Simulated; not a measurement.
The calculation used an electronic-structure code, DFT PBE, scalar-relativistic, plane waves, PAW. All cells share a 420 eV cutoff and Γ-centred k meshes spaced at most about 0.3 Å⁻¹ (about 0.25 or finer for metals, 2π included). Spin is collinear.

Temperature and zero-point effects are left out.

Task: Order these relaxed structures of MoBr2 by energy, lowest first, with the energy over the lowest of them.
A. (parallel moments up to 2.6 μB) Space group P4_2/mmc (No. 131), tetragonal, a = 3.787 Å, c = 15.817 Å. Mo is surrounded by 4 Br at 2.60 Å; around Br lie 2 Mo at 2.60 Å.
B. (parallel moments up to 1.5 μB) Space group R-3m (No. 166), trigonal, a = 3.728 Å, c = 21.675 Å. Mo has 6 Br at 2.64 Å; around Br lie 3 Mo at 2.64 Å.

Result: B (0 meV/atom), A (130 meV/atom). Forms: B cadmium chloride type, R-3m; A P4_2/mmc. Counting Br atoms around Mo (those within 1.25 times the shortest such distance or 1.15 times the sum of covalent radii): B has Mo 6; A has Mo 4. Both come from invented guesses. The lowest form computed isn't among them: it has space group Cmce (No. 64), 33.6 Å³/atom, is reached from a Materials Project cell and lies 0.66 eV/atom below the best shown.

No dispersion correction is applied, so the spacing and binding between layers, chains or molecules are poorly described (R-3m, P4_2/mmc), and this can change margins and order among such cells. The magnetic state reached may not be the lowest. Cells relaxed within their symmetry can be saddle points. Some structure types and database cells were kept out of the candidates from the start, so a known form may be missing.
